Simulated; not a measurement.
# MnSe (Fm-3m): further runs

Aim: see how the results for MnSe move with the level of theory and the settings. Levels: revPBE+D4, BLYP+D3(BJ), BLYP+D4, PBE. Tasks: relaxation of cell and atoms, single point.

Program: an electronic-structure code. These are calculated values, not measurements. Logs are shortened: lines on timing, memory, paths and dates and some standing lists are left out, and cuts for length are marked.

## Step 1: The structure

It takes space group Fm-3m (No. 225, cubic). Conventional cell: a = 5.469 Å, b = 5.469 Å, c = 5.469 Å, α = 90.00°, β = 90.00°, γ = 90.00°. Se (site symmetry m-3m) has 6 Mn at 2.73 Å as nearest neighbours. Mn (site symmetry m-3m) is surrounded by 6 Se at 2.73 Å.

The cell is a database's computed one.

## Step 2: Relaxation of cell and atoms, revPBE+D4, collinear spin, ferromagnetic start

Contents of input.yaml:

```yaml
crystal:
  lattice:
    - [0.0, 2.7342916492, 2.7342916492]
    - [2.7342916492, 0.0, 2.7342916492]
    - [2.7342916492, 2.7342916492, 0.0]
  atoms:
    - { symbol: Se, position: [0.5, 0.5, 0.5] }
    - { symbol: Mn, position: [0.0, 0.0, 0.0], spin: 4.0 }
hamiltonian:
  xc: revpbe
  pseudopotentials: { kind: paw }
  dispersion: d4
magnetization:
  spin_polarized: true
kpoints:
  mp_grid: { grid: [8, 8, 8] }
scf:
  occupations: { method: fermi_dirac, width: 0.05 }
output:
  forces: true
  stress: true
  write_density: true
  write_potential: true
  elf: true
  volumetric_format: npy
relax:
  f_tol: 0.01
  max_steps: 40
  cell: { stress_tol: 0.05 }
```

Potentials or basis: built-in PAW.

Launch:

```
$ dft run input.yaml --threads 2 --pin off --max-ram 5632MiB --backend cpu --events-out ev --progress --plain --runs-dir out
```

Standard output:

```text
Warning: RAYON_NUM_THREADS=2 ignored (pool sized by the plan → 2); use --threads N
Engine: dft, x86_64-unknown-linux-gnu
Pseudopotentials: kind: paw
Pseudopotential: Se, paw, valence charge 16, recommended cutoff 420 eV (normal), Se.paw
Pseudopotential: Mn, paw, valence charge 15, recommended cutoff 420 eV (normal), Mn.paw
Functional definition: revPBE
  parameter kappa = 1.245
  parameter beta = 0.06672455060314922
  exchange = pbe_x(kappa = kappa, mu = beta*pi^2/3)
  correlation = pbe_c(beta = beta)
Crystal: 2 atoms, lattice volume = 40.885 Å³
Basis set: ecut = 420 eV, 821 PW (Γ), exchange–correlation on 54×54×54 points (8 copies of the dense FFT grid, shifted against one another)
Bands: 22, of which v1, the nominal top of the filled ones, is band 16 counted from 1 (15 counted from 0)
Symmetry: 48 space group operations
Space group: Fm-3m (ITA 225), of the structure as read, at distance tolerance 3.4e-5 Å
Magnetic group: BNS 225.116 (UNI 1618), of the structure as read, at distance tolerance 3.4e-5 Å
k-points: 29 of 512
Non-local potential: Se, projectors of the file, l = 0: 2, l = 1: 2, l = 2: 3, l = 3: 1
Non-local potential: Mn, projectors of the file, l = 0: 3, l = 1: 2, l = 2: 3, l = 3: 1
PAW form: soft (Blöchl's): semilocal exchange-correlation on the pseudo side does not see the compensation charge
PAW frozen core: Se, regenerated for the run's functional, and the local potential with it (the file was generated under x = pbe(κ = 0.804, μ = 0.2195149727645171), c = pbe(β = 0.06672455060314922))
PAW frozen core: Mn, regenerated for the run's functional, and the local potential with it (the file was generated under x = pbe(κ = 0.804, μ = 0.2195149727645171), c = pbe(β = 0.06672455060314922))
PAW one-centre angular grid: Se, 590 points (default); XC on 64 Gauss nodes
PAW one-centre angular grid: Mn, 590 points (default); XC on 64 Gauss nodes
Initial density: superposition of atomic densities (chi_scale 0.1, normalization cell, long waves kept (reshape's long-wave potential 0.00 eV rms))
Starting moments: Σ|m| = 4 μB on 1 of 2 sites
Initial wavefunctions: pseudopotential atomic-orbital guess
Functional: x = revpbe(κ = 1.245, μ = 0.2195149727645171), c = pbe(β = 0.06672455060314922)
SCF iter   1: F=—  HF=-9378.470712 eV  |F-HF|=—  |Δ(HF+E_count)|=         —  Δρ=9.80e-2 (↑9.80e-2 ↓5.56e-2)  dr2=1.02e1  dr2_m=2.00e-1  M=4.100 μB ∫|m|=4.106 μB  β_m=0.30  ethr=3.10e-3  ⟨swp⟩=5.1  Hψ=5227  notcnv=0
Mixer restart at iter 1: flushing history
preconditioner: auto → Kerker (q_TF=auto, 2.605 Å⁻¹)  [metal: Δε(μ)=0.038 eV  Ē_g=8.841 eV  σ=0.050 eV  W_gap=0.18  n_scr=14 (ndim 8)  ℏωp=20.9 eV  f_vac=0.000  D(μ)=3.06/eV (n_scr^D=26)]
spin=Collinear: Kerker preconditioning applied to the charge; magnetization (m = ρ↑ − ρ↓) channel mixes plain (no charge-response kernel on spin).
SCF iter   2: F=—  HF=-9377.950558 eV  |F-HF|=—  |Δ(HF+E_count)|=   5.20e-1  Δρ=4.63e-2 (↑4.63e-2 ↓2.02e-2)  dr2=2.25e0  dr2_m=1.08e-1  M=4.320 μB ∫|m|=4.323 μB  β_m=0.40  ethr=3.10e-3  ⟨swp⟩=3.0  Hψ=3171  notcnv=0  defer=16
SCF iter   3: F=—  HF=-9377.750965 eV  |F-HF|=—  |Δ(HF+E_count)|=   2.00e-1  Δρ=1.81e-2 (↑1.81e-2 ↓1.29e-2)  dr2=2.46e-1  dr2_m=4.98e-2  M=4.543 μB ∫|m|=4.548 μB  β_m=0.63  ethr=3.10e-3  ⟨swp⟩=2.7  Hψ=2197  notcnv=0  defer=15
SCF iter   4: F=—  HF=-9377.714174 eV  |F-HF|=—  |Δ(HF+E_count)|=         —  Δρ=9.38e-3 (↑3.34e-3 ↓9.38e-3)  dr2=3.42e-2  dr2_m=6.20e-3  M=4.708 μB ∫|m|=4.713 μB  β_m=0.63  ethr=7.94e-4  ⟨swp⟩=3.0  Hψ=2586  notcnv=0  defer=18
Mixer restart at iter 4: flushing history
SCF iter   5: F=—  HF=-9377.744579 eV  |F-HF|=—  |Δ(HF+E_count)|=   3.04e-2  Δρ=5.45e-3 (↑3.24e-3 ↓5.45e-3)  dr2=8.47e-3  dr2_m=6.01e-3  M=4.733 μB ∫|m|=4.738 μB  β_m=0.81  ethr=1.10e-4  ⟨swp⟩=2.6  Hψ=2131  notcnv=0  defer=18
SCF iter   6: F=—  HF=-9377.751296 eV  |F-HF|=—  |Δ(HF+E_count)|=   6.72e-3  Δρ=2.25e-3 (↑1.08e-3 ↓2.25e-3)  dr2=6.02e-3  dr2_m=1.73e-4  M=4.749 μB ∫|m|=4.754 μB  β_m=0.86  ethr=2.73e-5  ⟨swp⟩=2.3  Hψ=1961  notcnv=0  defer=18
[... 53 lines left out ...]
Initial wavefunctions: pseudopotential atomic-orbital guess (no wavefunctions were taken with the density)
iter 1 solved again at ethr=5.01e-8 eV; its pass at ethr=3.10e-3 eV (dr2=1.55e-5 eV) is discarded
SCF iter   1: F=—  HF=-9377.829448 eV  |F-HF|=—  |Δ(HF+E_count)|=         —  Δρ=1.44e-4 (↑9.71e-5 ↓1.44e-4)  dr2=1.24e-5  dr2_m=1.24e-6  M=4.610 μB ∫|m|=4.615 μB  β_m=0.65  ethr=5.01e-8  ⟨swp⟩=3.0  Hψ=8923  notcnv=0
preconditioner: auto → none  [metal: Δε(μ)=0.039 eV  Ē_g=9.759 eV  σ=0.050 eV  W_gap=0.19  n_scr=8 (ndim 8)  ℏωp=22.0 eV  f_vac=0.000  D(μ)=0.81/eV (n_scr^D=0)]
SCF iter   2: F=—  HF=-9377.829440 eV  |F-HF|=—  |Δ(HF+E_count)|=   7.21e-6  Δρ=5.99e-5 (↑5.04e-5 ↓5.99e-5)  dr2=3.52e-6  dr2_m=1.41e-7  M=4.610 μB ∫|m|=4.614 μB  β_m=0.48  ethr=4.00e-8  ⟨swp⟩=2.3  Hψ=1828  notcnv=0
SCF iter   3: F=—  HF=-9377.829445 eV  |F-HF|=—  |Δ(HF+E_count)|=   4.32e-6  Δρ=5.96e-5 (↑5.96e-5 ↓2.67e-5)  dr2=5.11e-7  dr2_m=4.45e-7  M=4.610 μB ∫|m|=4.614 μB  β_m=0.48  ethr=1.14e-8  ⟨swp⟩=2.0  Hψ=2193  notcnv=0
SCF iter   4: F=—  HF=-9377.829446 eV  |F-HF|=—  |Δ(HF+E_count)|=   1.38e-6  Δρ=2.65e-5 (↑2.26e-5 ↓2.65e-5)  dr2=1.03e-7  dr2_m=1.77e-7  M=4.609 μB ∫|m|=4.614 μB  β_m=0.74  ethr=1.65e-9  ⟨swp⟩=1.1  Hψ=1299  notcnv=0
SCF iter   5: F=—  HF=-9377.829448 eV  |F-HF|=—  |Δ(HF+E_count)|=   1.80e-6  Δρ=2.55e-5 (↑2.55e-5 ↓1.72e-5)  dr2=1.29e-7  dr2_m=1.30e-7  M=4.609 μB ∫|m|=4.614 μB  β_m=0.70  ethr=3.32e-10  ⟨swp⟩=2.0  Hψ=2199  notcnv=0
SCF iter   6: F=—  HF=-9377.829448 eV  |F-HF|=—  |Δ(HF+E_count)|=   4.15e-7  Δρ=5.52e-6 (↑5.52e-6 ↓1.68e-6)  dr2=5.69e-9  dr2_m=3.63e-9  M=4.609 μB ∫|m|=4.614 μB  β_m=0.72  ethr=3.32e-10  ⟨swp⟩=2.0  Hψ=2050  notcnv=0
SCF iter   7: F=—  HF=-9377.829448 eV  |F-HF|=—  |Δ(HF+E_count)|=   6.06e-9  Δρ=1.04e-6 (↑6.78e-7 ↓1.04e-6)  dr2=1.15e-9  dr2_m=3.55e-11  M=4.609 μB ∫|m|=4.614 μB  β_m=0.74  ethr=1.83e-11  ⟨swp⟩=2.4  Hψ=2116  notcnv=0
SCF iter   8: F=—  HF=-9377.829448 eV  |F-HF|=—  |Δ(HF+E_count)|=   4.11e-9  Δρ=9.75e-8 (↑8.67e-8 ↓9.75e-8)  dr2=4.64e-12  dr2_m=1.94e-12  M=4.609 μB ∫|m|=4.614 μB  β_m=0.87  ethr=3.72e-12  ⟨swp⟩=2.0  Hψ=1988  notcnv=0
SCF iter   9: F=-9377.829448 eV  HF=-9377.829448 eV  |F-HF|=5.46e-12  |Δ(HF+E_count)|=  2.18e-11  Δρ=6.10e-8 (↑1.90e-8 ↓6.10e-8)  dr2=2.59e-12  dr2_m=2.11e-13  M=4.609 μB ∫|m|=4.614 μB  ethr=1.00e-12  ⟨swp⟩=3.8  Hψ=5018  notcnv=0
SCF 5 converged in 9 iterations: F = -9377.829448 eV  dr2 = 2.59e-12
relax step   5: F+E_penalty+E_count = -9377.82944822 eV  Δ(F+E_penalty+E_count) = +1.329e-3 eV  max|allowed force component| = 2.432e-30 eV/Å  Δτ_max = 0.0000 Å  P = +0.010 GPa  Ω = 36.959 Å³  stress off target by 1.04e-2 GPa  SCF on the basis re-selected at this cell (its energy is not comparable with the rows above)  (9 SCF iters)
basis re-selected at this cell: Δ(F+E_penalty+E_count) = +1.329e-3 eV, ΔP = +0.011 GPa vs the last step (what re-selecting the basis moved, of the pressure what is left beyond the Pulay correction that the steps carried, after the strain that the cell walked since its last selection, with what the two solves' SCF thresholds leave and, on support functions, any second-order correction that the steps lacked; it is no measure of the basis error at this ecutwfc). The dense FFT grid was sized anew with the basis: this SCF ran on 25×25×25 points, the steps before it on 27×27×27, so part of this shift can come from that change (see relax.cell in the input reference). This SCF's stress stands 1.04e-2 GPa from its target on what of the cell is left free (relax.cell.stress_tol is 5.00e-2 GPa) and its largest allowed force component is 2.43e-30 eV/Å (relax.f_tol is 1.00e-2 eV/Å): within both
SCF converged after 9 iterations
Magnetization: 4.6091 μB (17.8045 up, 13.1955 down)
Absolute magnetization: 4.6093 μB (∫|ρ↑−ρ↓|, with the PAW one-centre terms)
Spin contamination: 0.0408 ħ² per cell (⟨S²⟩ above its minimum at these occupations)
Per-site moments (μB) at R_I (Å): [(0.10838140070964865, 1.090566541393319), (4.150874255530771, 1.090566541393319)]
Free energy (F): -9377.829448 eV
Harris-Foulkes:  -9377.829448 eV  (|F-HF|=5.46e-12)
Internal energy: -9377.822784 eV  (E = F + TS)
E sigma→0 (E₀):  -9377.826116 eV
Entropy (-TS):   -0.006664 eV (-3.332 meV/atom)
Fermi energy:    12.621283 eV
--- Per-component energies (eV) ---
  E_band       = -607.471915
  E_kinetic    = 420.302653
  E_local      = -4235.104716  (includes V_loc(G=0)·N_el)
  E_nonlocal   = -345.348531
  E_hartree    = 1941.276243
  E_xc         = -216.504503
  E_vxc        = -241.439291  (∫ρ·V_xc dr)
  E_paw        = -3225.543169  (= ΣΔE_a)
  E_vpaw       = -88.433784  (= ΣTr[D̂ρ^β])
  E_aug_tail   = -0.000669  (compensation charges beyond the density's cutoff)
  E_ewald      = -3715.096606
  E_disp       = -1.570525  (pairwise vdW)
  E_core_change = -0.232961  (= ΣΔE_core)
  E_smearing   = -0.006664  (= −TS)
  E_closure    = -0.000000  (closes the sum)
  Σ components = -9377.829448   (vs F -9377.829448, Δ=0.00e0)
--- Forces (eV/Å), atoms counted from 1 ---
  atom   1  Se    -0.00000000    -0.00000000     0.00000000
  atom   2  Mn    -0.00000000     0.00000000    -0.00000000
  max |Σ_I F_I| component: 3.81e-30 eV/Å
--- Stress (GPa, compression-positive) ---
        0.010412       0.000000       0.000000
       -0.000000       0.010412      -0.000000
        0.000000      -0.000000       0.010412
  P = ⅓ Tr σ = 0.0104 GPa (0.104 kbar)
--- Band table (eV; the first three rows and the last of 58) ---
  k-point 0 ↑: bands = ["-69.4447", "-38.1566", "-38.1566", "-38.1566", "-35.4928", "-35.4928", "-35.4842", "-35.4842", "-35.4842", "-2.4640", "9.1064", "9.1064", "9.1064", "9.2119", "9.2119", "11.0877", "11.0877", "11.0877", "14.3269", "21.1194", "21.1194", "21.1194"]
  k-point 1 ↑: bands = ["-69.4446", "-38.1576", "-38.1569", "-38.1569", "-35.4926", "-35.4926", "-35.4842", "-35.4842", "-35.4842", "-2.3030", "8.7452", "8.8268", "8.8268", "9.1896", "9.1896", "10.2579", "11.5293", "11.5293", "15.4141", "19.8717", "20.9182", "20.9182"]
  k-point 2 ↑: bands = ["-69.4445", "-38.1601", "-38.1577", "-38.1577", "-35.4920", "-35.4920", "-35.4840", "-35.4839", "-35.4839", "-1.8661", "7.3117", "8.2430", "8.2430", "9.3522", "9.3522", "9.8743", "12.3180", "12.3180", "16.1486", "19.5121", "19.5121", "19.7973"]
  k-point 28 ↓: bands = ["-64.9382", "-35.4687", "-35.4676", "-35.4619", "-35.4619", "-35.4611", "-33.7155", "-33.7155", "-33.7114", "-0.6251", "7.6772", "7.6772", "8.3642", "13.5049", "13.5049", "13.6118", "13.9512", "13.9719", "18.5461", "20.0420", "20.6124", "20.6124"]
--- Relaxed structure (4 steps of the walk, 4 accepted, 1 SCFs on fresh bases) ---
  F+E_penalty+E_count = -9377.82944822 eV   max|allowed force component| = 2.432e-30 eV/Å   (the final SCF, on the basis selected at the relaxed cell)
  cell:  # Å, volume = 36.9585 Å³
    - [2.6432242420645874e-34, 2.643797676105016, 2.643797676105016]
    - [2.6437976761050166, 7.643058049343384e-35, 2.643797676105016]
    - [2.6437976761050166, 2.643797676105016, -9.235361809623255e-35]
  atoms:
    - { symbol: Se, position: [0.4999999999999998, 0.5, 0.5] }
    - { symbol: Mn, position: [1.1739359411778493e-35, -1.6141619191193693e-35, -1.9076459044149255e-35] }
```

Wall time 9 s (2 threads of Intel Xeon Platinum 8259CL at 2.50GHz (Skylake/Cascade Lake), shared host); peak memory 0.43 GiB.

Results:

| Quantity | Value |
| --- | --- |
| Free energy | -9377.8294 eV |
| Relaxed volume | 18.48 Å³/atom |
| Relaxed cell | a = 3.739 Å, b = 3.739 Å, c = 3.739 Å, α = 60.00°, β = 60.00°, γ = 60.00° |
| Space group after relaxing (to 0.05 Å) | Fm-3m (No. 225) |
| Energy gained by relaxing | 39.5 meV/atom |
| Ionic steps | 5 |
| Pressure after relaxing | 0.0 GPa |
| Band gap on the k mesh | none (metal or under the smearing width) |
| Net moment | 4.61 μB per cell |
| Absolute moment | 4.61 μB per cell |
| Site moments | Se +0.11; Mn +4.15 μB |

The path:
| step | energy change (eV) | largest force (eV/Å) | volume (Å³) |
| --- | --- | --- | --- |
| 1 | 0.0000 | 0.0000 | 40.89 |
| 2 | -0.0788 | 0.0000 | 36.41 |
| 3 | -0.0803 | 0.0000 | 37.00 |
| 4 | -0.0803 | 0.0000 | 36.96 |
| 5 | -0.0790 | 0.0000 | 36.96 |

Final structure:
```
Se Mn
1.0
     0.00000    2.64380    2.64380
     2.64380    0.00000    2.64380
     2.64380    2.64380    0.00000
Se Mn
1 1
Direct
  0.50000 0.50000 0.50000
  0.00000 0.00000 0.00000
```

Levels at points of the mesh, in eV from the Fermi level:
Spin up:
```tsv
k point	band 15	band 16	band 17	band 18	band 19	band 20	band 21	band 22
(0.00, 0.00, 0.00)	-3.41	-1.53	-1.53	-1.53	1.71	8.50	8.50	8.50
(0.00, 0.00, -0.50)	-3.02	-2.65	0.68	0.68	2.59	5.07	5.07	8.80
(0.00, -0.50, -0.50)	-3.17	-2.88	-2.88	-2.38	0.45	5.11	11.18	12.01
```
Spin down:
```tsv
k point	band 10	band 11	band 12	band 13	band 14	band 15	band 16	band 17
(0.00, 0.00, 0.00)	-14.84	-1.35	-1.35	-1.35	0.16	0.16	0.16	0.22
(0.00, 0.00, -0.50)	-13.52	-6.66	-3.33	-3.33	1.09	1.09	1.29	3.11
(0.00, -0.50, -0.50)	-13.33	-5.83	-3.18	-3.18	-0.98	0.63	1.35	1.35
```

Caveat: the plane-wave basis is chosen anew once the cell has moved, so the energies of steps on either side of that aren't comparable; a cell with one magnetic atom can't hold antiferromagnetic order, which such compounds often take; semilocal functionals often make such compounds metallic where correlation or magnetic order opens a gap, which also shifts bond lengths; pairwise dispersion overbinds metals, which lowers pressure and volume; the PAW data sets come from PBE, with cores solved anew for the run's functional, which leaves a small shift of forces and pressure. With open d or f shells a metallic result of revPBE can be an artefact of self-interaction; +U or a hybrid may open a gap.

## Step 3: Relaxation of cell and atoms, BLYP+D3(BJ), collinear spin, ferromagnetic start

Edit input.yaml of step 2 so:

```diff
@@ -9,5 +9,5 @@
 hamiltonian:
-  xc: revpbe
+  xc: blyp
   pseudopotentials: { kind: paw }
-  dispersion: d4
+  dispersion: d3bj
 magnetization:
@@ -21,6 +21,2 @@
   stress: true
-  write_density: true
-  write_potential: true
-  elf: true
-  volumetric_format: npy
 relax:
```

Potentials or basis: built-in PAW.

Launch:

```
$ dft run input.yaml --threads 2 --pin off --max-ram 5632MiB --backend cpu --events-out ev --progress --plain --runs-dir out
```

It took 8.5 s on 2 threads of Intel Xeon Platinum 8259CL at 2.50GHz (Skylake/Cascade Lake), shared host; peak memory 0.45 GiB.

It converged, with:

```
Free energy                            : -9388.9782 eV
Relaxed volume                         : 18.04 Å³/atom
Relaxed cell                           : a = 3.709 Å, b = 3.709 Å, c = 3.709 Å, α = 60.00°, β = 60.00°, γ = 60.00°
Space group after relaxing (to 0.05 Å) : Fm-3m (No. 225)
Energy gained by relaxing              : 43.9 meV/atom
Ionic steps                            : 5
Pressure after relaxing                : 0.0 GPa
Net moment                             : 4.33 μB per cell
Absolute moment                        : 4.33 μB per cell
Site moments                           : Se +0.10; Mn +3.92 μB
```

The path:
```tsv
step	energy change (eV)	largest force (eV/Å)	volume (Å³)
1	0.0000	0.0000	40.89
2	-0.0887	0.0000	36.21
3	-0.0888	0.0000	36.13
4	-0.0888	0.0000	36.07
5	-0.0878	0.0000	36.07
```

Final structure:
```
Se Mn
1.0
     0.00000    2.62244    2.62244
     2.62244    0.00000    2.62244
     2.62244    2.62244    0.00000
Se Mn
1 1
Direct
  0.50000 0.50000 0.50000
  0.00000 0.00000 0.00000
```

Caveat: the plane-wave basis is chosen anew once the cell has moved, so the energies of steps on either side of that aren't comparable; a cell with one magnetic atom can't hold antiferromagnetic order, which such compounds often take; the PAW data sets come from PBE, with cores solved anew for the run's functional, which leaves a small shift of forces and pressure.

## Step 4: Relaxation of cell and atoms, BLYP+D4, collinear spin, ferromagnetic start

Edit input.yaml of step 3 so:

```diff
@@ -11,3 +11,3 @@
   pseudopotentials: { kind: paw }
-  dispersion: d3bj
+  dispersion: d4
 magnetization:
```

Potentials or basis: built-in PAW.

Launch:

```
$ dft run input.yaml --threads 2 --pin off --max-ram 5632MiB --backend cpu --events-out ev --progress --plain --runs-dir out
```

Standard output:

```text
Warning: RAYON_NUM_THREADS=2 ignored (pool sized by the plan → 2); use --threads N
[... 4 set-up lines as earlier in the session ...]
Functional definition: BLYP
  parameter beta = 0.0042
  parameter a = 0.04918
  parameter b = 0.132
  parameter c = 0.2533
  parameter d = 0.349
  exchange = b88_x(beta = beta)
  correlation = lyp_c(a = a, b = b, c = c, d = d)
Crystal: 2 atoms, lattice volume = 40.885 Å³
Basis set: ecut = 420 eV, 821 PW (Γ), exchange–correlation on 54×54×54 points (8 copies of the dense FFT grid, shifted against one another)
Bands: 22, of which v1, the nominal top of the filled ones, is band 16 counted from 1 (15 counted from 0)
[... 2 set-up lines as earlier in the session ...]
Magnetic group: BNS 225.116 (UNI 1618), of the structure as read, at distance tolerance 3.4e-5 Å
k-points: 29 of 512
[... 2 set-up lines as earlier in the session ...]
[... 90 lines left out ...]
  E_nonlocal   = -348.375772
  E_hartree    = 1963.550662
  E_xc         = -213.766565
  E_vxc        = -237.232508  (∫ρ·V_xc dr)
  E_paw        = -3239.810385  (= ΣΔE_a)
  E_vpaw       = -87.993080  (= ΣTr[D̂ρ^β])
  E_aug_tail   = -0.000573  (compensation charges beyond the density's cutoff)
  E_ewald      = -3690.815394
  E_disp       = -1.719699  (pairwise vdW)
  E_core_change = 0.273737  (= ΣΔE_core)
  E_smearing   = -0.010177  (= −TS)
  E_closure    = -0.000000  (closes the sum)
  Σ components = -9388.604935   (vs F -9388.604935, Δ=0.00e0)
--- Forces (eV/Å), atoms counted from 1 ---
  atom   1  Se     0.00000000     0.00000000    -0.00000000
  atom   2  Mn    -0.00000000     0.00000000    -0.00000000
  max |Σ_I F_I| component: 8.41e-30 eV/Å
--- Stress (GPa, compression-positive) ---
        0.037880       0.000000       0.000000
        0.000000       0.037880       0.000000
        0.000000      -0.000000       0.037880
  P = ⅓ Tr σ = 0.0379 GPa (0.379 kbar)
--- Relaxed structure (3 steps of the walk, 3 accepted, 1 SCFs on fresh bases) ---
  F+E_penalty+E_count = -9388.60493494 eV   max|allowed force component| = 1.683e-29 eV/Å   (the final SCF, on the basis selected at the relaxed cell)
  cell:  # Å, volume = 37.6928 Å³
    - [3.248299670970939e-34, 2.6611907468290648, 2.6611907468290648]
    - [2.6611907468290648, 1.0509204817847156e-34, 2.6611907468290648]
    - [2.6611907468290648, 2.6611907468290648, 1.942610587541444e-34]
  atoms:
    - { symbol: Se, position: [0.49999999999999994, 0.49999999999999994, 0.49999999999999994] }
    - { symbol: Mn, position: [9.53822952206894e-36, -1.6141619191165047e-35, -3.5218078235244195e-35] }
```

It took 8 s on 2 threads of Intel Xeon Platinum 8259CL at 2.50GHz (Skylake/Cascade Lake), shared host; peak memory 0.45 GiB.

What came out:

* Free energy: -9388.6049 eV
* Relaxed volume: 18.85 Å³/atom
* Relaxed cell: a = 3.763 Å, b = 3.763 Å, c = 3.763 Å, α = 60.00°, β = 60.00°, γ = 60.00°
* Space group after relaxing (to 0.05 Å): Fm-3m (No. 225)
* Energy gained by relaxing: 22.8 meV/atom
* Ionic steps: 4
* Pressure after relaxing: 0.0 GPa
* Net moment: 4.53 μB per cell
* Absolute moment: 4.53 μB per cell
* Site moments: Se +0.13; Mn +4.09 μB

Step by step:
```tsv
step	energy change (eV)	largest force (eV/Å)	volume (Å³)
1	0.0000	0.0000	40.89
2	-0.0459	0.0000	37.37
3	-0.0463	0.0000	37.69
4	-0.0456	0.0000	37.69
```

Final structure:
```yaml
crystal:
  lattice:
    - [0.00000, 2.66119, 2.66119]
    - [2.66119, 0.00000, 2.66119]
    - [2.66119, 2.66119, 0.00000]
  atoms:
    - { symbol: Se, position: [0.50000, 0.50000, 0.50000] }
    - { symbol: Mn, position: [0.00000, 0.00000, 0.00000] }
```

Caveat: the plane-wave basis is chosen anew once the cell has moved, so the energies of steps on either side of that aren't comparable; a cell with one magnetic atom can't hold antiferromagnetic order, which such compounds often take; the PAW data sets come from PBE, with cores solved anew for the run's functional, which leaves a small shift of forces and pressure.

(Continued in part 2 of 2.)
